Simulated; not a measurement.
Na₂TiSi₄O₁₁: ¹⁷O NMR of the central transition

Cell: a COD entry whose atoms were relaxed with PBE, the cell held.

Space group I4/m (No. 87); a = 10.7269, c = 7.9476 Å.

```
site  Wyckoff  site symmetry       x       y       z
  Na       8h            m..  0.1832  0.8680  0.5000
  Ti       4e            4..  0.0000  0.0000  0.7592
  Si      16i              1  0.0142  0.6915  0.8096
 O15       2a          4/m..  0.0000  0.0000  0.0000
 O16       2b          4/m..  0.0000  0.0000  0.5000
 O17       8h            m..  0.4566  0.1950  0.5000
 O21      16i              1  0.0566  0.8236  0.7365
 O29      16i              1  0.1344  0.5957  0.8130
```

One atom of each set is listed; the run and its k-mesh use a cell of 36 atoms with edges of 8.56, 8.56, 8.56 Å.

Computed with an electronic-structure code: DFT, PBE, plane waves and PAW, scalar-relativistic, 420 eV cutoff, Γ-centred 4×4×4 k-points, Fermi–Dirac smearing 0.02 eV.

¹⁷O has I = 5/2 and Q = -25.58 mb (Pyykkö 2018); at 16.4 T its Larmor frequency is ν₀ = 94.7 MHz. Only the quadrupole interaction is simulated: positions count from each site's isotropic chemical shift, and J coupling is left out, as are shift anisotropy and dipolar coupling, which fast spinning averages.

Task: Give C_Q, η, the quadrupolar product P_Q = |C_Q|(1 + η²/3)^½, the second-order isotropic shift and the breadth of the pattern (fast magic-angle spinning) for each O site.

Result: 

```csv
site,first shell,C_Q (MHz),η,P_Q (MHz),δ_QIS (ppm),breadth (kHz)
O15,"2 Ti at 1.91 Å, angle 180°",-0.627,0.00,0.627,-0.263,0.0533
O16,"2 Ti at 2.06 Å, 4 Na at 2.42 Å",-2.38,0.00,2.38,-3.80,0.771
O17,"2 Si at 1.63 Å, angle 135°",-5.24,0.46,5.42,-19.6,4.32
O21,"1 Si at 1.60 Å, 1 Ti at 2.00 Å, angle 136°; also 2 Na at 2.37–2.76 Å",-3.50,0.25,3.54,-8.38,1.81
O29,"2 Si at 1.65 Å, angle 137°; also 1 Na at 2.49 Å",-5.34,0.41,5.48,-20.1,4.41
```

δ_QIS = −(ν_Q²/30ν₀²)[I(I+1) − 3/4](1 + η²/3) × 10⁶ ppm with ν_Q = 3|C_Q|/[2I(2I−1)]; it falls as 1/B₀² in ppm, and the breadth as 1/B₀ in kHz.

An axis of threefold or higher order runs through O15 and O16, so V_zz lies along it and η is zero. At O17 and O29 V_zz runs parallel to the line that joins its two neighbours (within 1°) in each case. At O21 V_zz points along the shorter of its two bonds, to Si (within 11°).

Run time: the run behind this (36 atoms in its input) took 5.2 min of wall time on one thread of Intel Xeon 6975P-C (Granite Rapids), with a peak memory of 1.4 GiB. The command was `dft run input.yaml --threads 1 --pin off --max-ram 3072MiB --backend cpu --events-out ev --progress --plain --runs-dir out`. The host was shared, and the program was a development build.
